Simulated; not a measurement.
# FeAs2 (Pnnm): equation of state

One table from this session's results is given with a row withheld; the runs are named, their logs left out.

Program: an electronic-structure code. Level of theory: DFT r²SCAN, scalar-relativistic, plane waves, PAW. These are calculated values, not measurements.

1 further run of the same task is left out (it didn't finish). Runs told in other sessions of the task aren't counted.

## Starting point

Symmetry: Pnnm, No. 58, orthorhombic system. Conventional cell: a = 5.251 Å, b = 5.967 Å, c = 2.874 Å, α = 90.00°, β = 90.00°, γ = 90.00°. Around Fe (site symmetry 2/m) lie 6 As at 2.36 Å. As (site symmetry m) has 3 Fe at 2.36 Å and 1 As at 2.49 Å in its first shell of neighbours.

As a file:

```cif
data_structure
_symmetry_space_group_name_H-M 'Pnnm'
_symmetry_Int_Tables_number 58
_cell_length_a 5.2514
_cell_length_b 5.9671
_cell_length_c 2.8737
_cell_angle_alpha 90.000
_cell_angle_beta 90.000
_cell_angle_gamma 90.000
_cell_volume 90.05
loop_
_atom_site_label
_atom_site_type_symbol
_atom_site_symmetry_multiplicity
_atom_site_Wyckoff_symbol
_atom_site_fract_x
_atom_site_fract_y
_atom_site_fract_z
_atom_site_occupancy
Fe1 Fe 2 a 0.00000 0.00000 0.00000 1
As1 As 4 g 0.17871 0.36313 0.00000 1
```

This cell comes from an earlier session at r²SCAN: 15.008 Å³/atom at -0.11 GPa, on a 6×6×10 mesh.

Volume factors to run: 0.980, 1.020, 0.960, 1.040.

The first run:

Input file input.yaml:

```yaml
crystal:
  lattice:
    - [5.2161402037, 0.0, 0.0]
    - [0.0, 5.9270513658, 0.0]
    - [0.0, 0.0, 2.8544108356]
  atoms:
    - { symbol: Fe, position: [0.0, 0.0, 0.0], spin: 0.05 }
    - { symbol: Fe, position: [0.5, 0.5, 0.5], spin: 0.05 }
    - { symbol: As, position: [0.1787130832, 0.3631333879, 0.0] }
    - { symbol: As, position: [0.8212869168, 0.6368666121, 0.0] }
    - { symbol: As, position: [0.6787130832, 0.1368666121, 0.5] }
    - { symbol: As, position: [0.3212869168, 0.8631333879, 0.5] }
basis:
  ecutwfc: 500
  ecutrho_ratio: 4
kpoints:
  mp_grid: { grid: [6, 6, 10] }
hamiltonian:
  xc: r2scan
scf:
  occupations: { method: gaussian, width: 0.05 }
output:
  forces: true
  stress: true
  eigenvalues: true
  populations: true
magnetization:
  spin_polarized: true
relax:
  f_tol: 0.01
  max_steps: 40
  cell: { stress_tol: 0.1, fix: [volume] }
```

Started as:

```
$ dft run input.yaml --threads 4 --pin off --max-ram 7168MiB --backend cpu --events-out ev --progress --plain --runs-dir out
```

Steps of the session up to this table: At 0.980 of the relaxed volume; Scaling the volume by 1.020; Volume × 0.960; Scaling the volume by 1.040.

One table of the session follows, with a row left open; its other results are not shown here.

It belongs to the step «The fit». 

```
volume (Å³/atom)  energy (meV/atom)  pressure (GPa)  gap (eV)
          14.408              11.56            6.53      0.54
          14.708                  ?               ?         ?
          15.008               0.00           -0.11      0.52
          15.308               2.87           -2.91      0.50
          15.608              10.71           -5.41      0.49
```

Q: Estimate the row for volume (Å³/atom) = 14.708 from the others.

Worked estimate for «energy (meV/atom)». A straight line through the neighbours (14.408, 11.56) and (15.008, 0.00) gives 11.56 + (0.00 − 11.56) × (14.708 − 14.408) / (15.008 − 14.408) = 5.78; a parabola fitted to 3 rows on both sides gives 2.90.

**Answer.** energy (meV/atom): 2.68; pressure (GPa): 3.02; gap (eV): 0.53. In «energy (meV/atom)» the line misses by +3.10 and the parabola by +0.22.

Limits of these values: Warnings in the runs' records: seeded moment not kept, stability check not made.

Wall time of the runs with 6 atoms in the input, where recorded: r2SCAN fixed-volume relaxation (4 runs), 3.4 to 3.8 min each; r2SCAN single point, 3.8 min. They ran on 4 threads of Arm Neoverse V1. Each time covers all that its run computed. The hosts were shared, and the program was a development build.
